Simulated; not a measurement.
# Cu: settings compared

Run with:

```bash
dft run input.yaml --threads 1 --pin off --max-ram 2560MiB --backend cpu --events-out ev --progress --plain --runs-dir out
```

input.yaml:

```yaml
crystal:
  lattice:
    - [0.0, 1.781082, 1.781082]
    - [1.781082, 0.0, 1.781082]
    - [1.781082, 1.781082, 0.0]
  atoms:
    - { symbol: Cu, position: [0.0, 0.0, 0.0] }
  symmetry: { tolerance: 0.0003 }
kpoints:
  mp_grid: { grid: [9, 9, 9], shift: [0, 0, 0] }
magnetization:
  spin_polarized: false
scf:
  occupations: { method: cold, width: 0.0584 }
hamiltonian:
  pseudopotentials: { kind: paw }
  xc: pbe
basis:
  ecutwfc: 420
output:
  forces: true
  stress: true
  eigenvalues: true
```

Origin of the cell: a database entry, scaled a little.

Output of this run (shortened):

```
Pseudopotentials: kind: paw
Pseudopotential: Cu, paw, valence charge 19, recommended cutoff 420 eV (normal), Cu.paw
Functional definition: PBE
  exchange = pbe_x(kappa = kappa, mu = beta*pi^2/3)
  correlation = pbe_c(beta = beta)
Crystal: 1 atoms, lattice volume = 11.300 Å³
Basis set: ecut = 420 eV, 229 PW (Γ), exchange–correlation on 36×36×36 points (8 copies of the dense FFT grid, shifted against one another)
Bands: 14, of which v1, the nominal top of the filled ones, is band 10 counted from 1 (9 counted from 0)
Symmetry: 48 space group operations
Space group: Fm-3m (ITA 225), of the structure as read, at distance tolerance 6.7e-4 Å
k-points: 35 of 729
Initial density: superposition of atomic densities (neutral atoms: chi_scale 0, normalization atom), corrected by the library's trained network
Functional: x = pbe(κ = 0.804, μ = 0.219515), c = pbe(β = 0.066725)
SCF iter   1: F=—  HF=-6625.169683 eV  Δρ=2.02e-3  dr2=3.07e-4
SCF iter   2: F=—  HF=-6625.169772 eV  S|Δr|=    0.00e0  Δρ=5.86e-4  dr2=2.25e-5
SCF iter   3: F=—  HF=-6625.169783 eV  S|Δr|=    0.00e0  Δρ=2.48e-4  dr2=4.41e-6
SCF iter   4: F=-6625.169784 eV  HF=-6625.169784 eV  S|Δr|=    0.00e0  Δρ=2.21e-5  dr2=2.19e-8
SCF 1 converged in 4 iterations: F = -6625.169784 eV  dr2 = 2.19e-8
SCF converged after 4 iterations
Stability not checked: this state was not tested for a lower state beside it, because cold or Methfessel-Paxton smearing, or corrected tetrahedra, fill the levels in a way that the test cannot read (fill_not_monotonic; […]
Free energy (F): -6625.169784 eV
Harris-Foulkes:  -6625.169784 eV  (|F-HF|=8.78e-9)
Internal energy: -6625.169531 eV  (E = F + TS)
E sigma→0 (E₀):  -6625.169699 eV
Entropy (-TS):   -0.000253 eV (-0.253 meV/atom)
Fermi energy:    17.870560 eV
--- Per-component energies (eV) ---
  E_band       = -343.058589
  E_kinetic    = 300.595601
  E_local      = -3968.749727  (includes V_loc(G=0)·N_el)
  E_nonlocal   = 389.262064
  E_hartree    = 1751.326916
  E_xc         = -90.007814
  E_vxc        = -116.187066  (∫ρ·V_xc dr)
  E_paw        = -1662.248275  (= ΣΔE_a)
  E_vpaw       = -450.643151  (= ΣTr[D̂ρ^β])
  E_aug_tail   = 0.000238  (compensation charges beyond the density's cutoff)
  E_ewald      = -3345.348533
  E_smearing   = -0.000253  (= −TS)
  Σ components = -6625.169784   (vs F -6625.169784, Δ=0.00e0)
--- Forces (eV/Å), atoms counted from 1 ---
  atom   1  Cu     0.000000    -0.000000     0.000000
  max |Σ_I F_I| component: 0.0 eV/Å
--- Stress (GPa, compression-positive) ---
        9.218839      -0.000000       0.000000
        0.000000       9.218839       0.000000
       -0.000000      -0.000000       9.218839
  P = ⅓ Tr σ = 9.2188 GPa (92.188 kbar)
```

The same input was run again with these changes:

1. `accuracy` default → medium; `scf.occupations.width` 0.0584 → default; `scf.occupations.method` cold → tetrahedron_uncorrected; `scf.eigensolver.kind` default → davidson; `basis.precision` default → f64
2. `basis.ecutwfc` 420 → "700 eV"
3. `scf.occupations.width` 0.0584 → default; `scf.occupations.method` cold → tetrahedron; `accuracy` default → medium
4. `basis.ecutwfc` 420 → "30 meV"; `scf.max_iter` default → 80

```json
{"run": "base", "end": "converged", "SCF iterations": "4", "P (GPa)": "9.22", "max force component (eV/Å)": "0.000", "moment (μB)": "–", "ΔE(σ→0) (meV/atom)": "0"}
{"run": "1", "end": "converged", "SCF iterations": "6", "P (GPa)": "9.92", "max force component (eV/Å)": "0.000", "moment (μB)": "–", "ΔE(σ→0) (meV/atom)": "110.38"}
{"run": "2", "end": "converged", "SCF iterations": "4", "P (GPa)": "9.13", "max force component (eV/Å)": "0.000", "moment (μB)": "–", "ΔE(σ→0) (meV/atom)": "-3.62"}
{"run": "3", "end": "converged", "SCF iterations": "5", "P (GPa)": "9.04", "max force component (eV/Å)": "0.000", "moment (μB)": "–", "ΔE(σ→0) (meV/atom)": "10.36"}
{"run": "4", "end": "input refused", "SCF iterations": "0", "P (GPa)": "–", "max force component (eV/Å)": "–", "moment (μB)": "–", "ΔE(σ→0) (meV/atom)": "–"}
```

Energies are compared only where functional, datasets, charge and starting cell are the same.

Caveats of the base run: no moments, though an odd count or open d shells may carry them; the k mesh is coarse if the cell is a metal.

Run 3: forces and stress under tetrahedra may miss the slope of the energy.

The base run ran for 0.83 s on 1 thread of Intel(R) Xeon(R) Platinum 8488C (Sapphire Rapids), with other jobs on the host, peak memory 0.32 GiB, from the program's own first density.
